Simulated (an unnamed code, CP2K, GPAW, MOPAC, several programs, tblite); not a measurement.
# Many methods on one cell: MgCdTe₂ (P-4m2)

MgCdTe₂ (P-4m2) from a database structure, relaxed with r2SCAN in the unnamed code, was computed with several methods. The symmetry is P-4m2 (No. 115, tetragonal); a = 4.613 Å, c = 6.486 Å in the conventional setting, 34.50 Å³ an atom. Mg is surrounded by 4 Te at 2.80 Å; Cd is surrounded by 4 Te at 2.84 Å; Te is surrounded by 2 Mg at 2.80 Å and 2 Cd at 2.84 Å. Spin-unpolarised throughout; all numbers are computed.

```cif
data_structure
_symmetry_space_group_name_H-M 'P 1'
_symmetry_Int_Tables_number 1
_cell_length_a 4.6130
_cell_length_b 4.6130
_cell_length_c 6.4856
_cell_angle_alpha 90.000
_cell_angle_beta 90.000
_cell_angle_gamma 90.000
_cell_volume 138.01
loop_
_atom_site_label
_atom_site_type_symbol
_atom_site_fract_x
_atom_site_fract_y
_atom_site_fract_z
_atom_site_occupancy
Mg1 Mg 0.50000 0.50000 0.50000 1
Cd1 Cd 0.00000 0.00000 0.00000 1
Te1 Te 0.00000 0.50000 0.25570 1
Te2 Te 0.50000 0.00000 0.74430 1
```

Gaps and times are for a single point on this cell; volume and bulk modulus come from each method's own relaxation or energy curve at fixed shape, which is too stiff where a cell has free coordinates or axes. Times are rough, from shared hosts (Arm Neoverse V2), and each method has its own mesh and cell size. A dagger marks a closed or tiny gap in a crystal that DFT finds insulating: a failure of the method or a wrong SCF state. A double dagger marks a value from a curve with shape and coordinates held. PM6 (MOPAC): levels, charges or heat of formation failed a check of plausibility, so no values are given. PM6 (MOPAC), PM7 (MOPAC), GFN1-xTB (tblite), GFN2-xTB (tblite) treat a cluster of cells at its zone centre, which samples few k points: where these miss a band edge, the gap comes out too large for that reason alone. Gaps from k meshes are read at a limited set of points (mesh, symmetry points, PBE's band edges), so each method's own least gap may be somewhat smaller. xTB and the PM methods were fitted mostly to molecules, and can miss a solid's gap by electronvolts. Minimal bases can be far off for gaps. GLLB-SC's gap includes the derivative discontinuity. d marks a direct gap, i an indirect one (no mark: not told apart), a dash a value that wasn't computed or didn't pass its checks.

| method | kind | gap (eV) | own volume (Å³/atom) | bulk modulus (GPa) | atoms computed | processor time |
| --- | --- | --- | --- | --- | --- | --- |
| PM7 (MOPAC) | semi-empirical | 6.94 | – | – | 32 | |
| PM6 (MOPAC) | semi-empirical | – | – | – | 32 | |
| GFN1-xTB (tblite) | tight binding | 0.22† | 34.65‡ | 37‡ | 32 | |
| light PBE (260 eV and a coarse mesh) | light plane-wave | 1.40 d | – | – | 4 | 1.9 s |
| GFN2-xTB (tblite) | tight binding | 1.39 | 36.39‡ | 29‡ | 32 | |
| PBE/SZV (CP2K) | small basis | 1.32 d | – | – | 4 | |
| PBE | semilocal | 1.46 d | 35.34 | 35‡ | 4 | 14 s |
| PBE/single zeta (GPAW) | small basis | 1.43 d | – | – | 4 | |
| PBE/DZVP (CP2K) | small basis | 1.44 d | – | – | 4 | |
| r2SCAN | semilocal | 2.00 d | 34.50 | 39‡ | 4 | 32 s |
| GLLB-SC (GPAW) | model potential | 2.62 | – | – | 4 | |

Against r2SCAN (2.00 eV) and with closed or daggered gaps left aside, the nearest gap at the points sampled is that of PBE (-0.54 eV) and the farthest that of PM7 (MOPAC) (+4.94 eV). r2SCAN is only a yardstick of convenience: semilocal gaps usually lie below measured ones, which GLLB-SC and hybrids aim to mend.

Volumes against r2SCAN's: PBE +2.4 %.

No spin-orbit coupling is included; it can move band edges with weight on the heavy atoms by tenths of an eV.
